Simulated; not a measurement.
**Could ZrAsRu exist in this structure?**

Plane-wave DFT with scalar-relativistic PAW potentials. The crystal relaxes under PBE to P-62m with a = 6.624 Å, c = 3.934 Å, 16.61 Å³/atom. No spin polarisation.

```
CELL_PARAMETERS angstrom
6.62435 0.00000 0.00000
-3.31218 5.73686 0.00000
0.00000 0.00000 3.93376
ATOMIC_POSITIONS crystal
Zr 0.41767 0.41767 0.50000
Zr 0.58233 0.00000 0.50000
Zr 0.00000 0.58233 0.50000
As 0.00000 0.00000 0.50000
As 0.66667 0.33333 0.00000
As 0.33333 0.66667 0.00000
Ru 0.00000 0.24375 0.00000
Ru 0.24375 0.00000 0.00000
Ru 0.75625 0.75625 0.00000
```

Q: Test it against the elements, against displacements at the zone centre and against strain.

A:
- Energy over the elements: -0.855 eV/atom (PBE, standard states in the same functional, gases uncorrected)
- Optical modes at Γ: all 24 real, 58 to 274 cm⁻¹ (LDA, no gap at this level, so no LO-TO term)
- Least eigenvalue of the elastic tensor: 102 GPa (LDA, smearing 0.15 eV on a cell relaxed with it; where the run has no gap this value hangs on mesh and smearing)

It passes all three tests. So it is a local minimum against everything tried and bound against the elements. Modes at other wave vectors, other structures and decomposition into other compounds weren't tested here. The modes and the tensor belong to cells relaxed at their own level (15.77 Å³/atom for the tensor), not to the cell shown; modes and shear constants soften as a cell grows, so the larger cell shown may fail a test that the smaller one passes.

Cost: 3 runs of about 2.6 core-hours in all, on Arm Neoverse V2, Intel Xeon Processor @ 2.50GHz (Skylake/Cascade Lake) (shared hosts).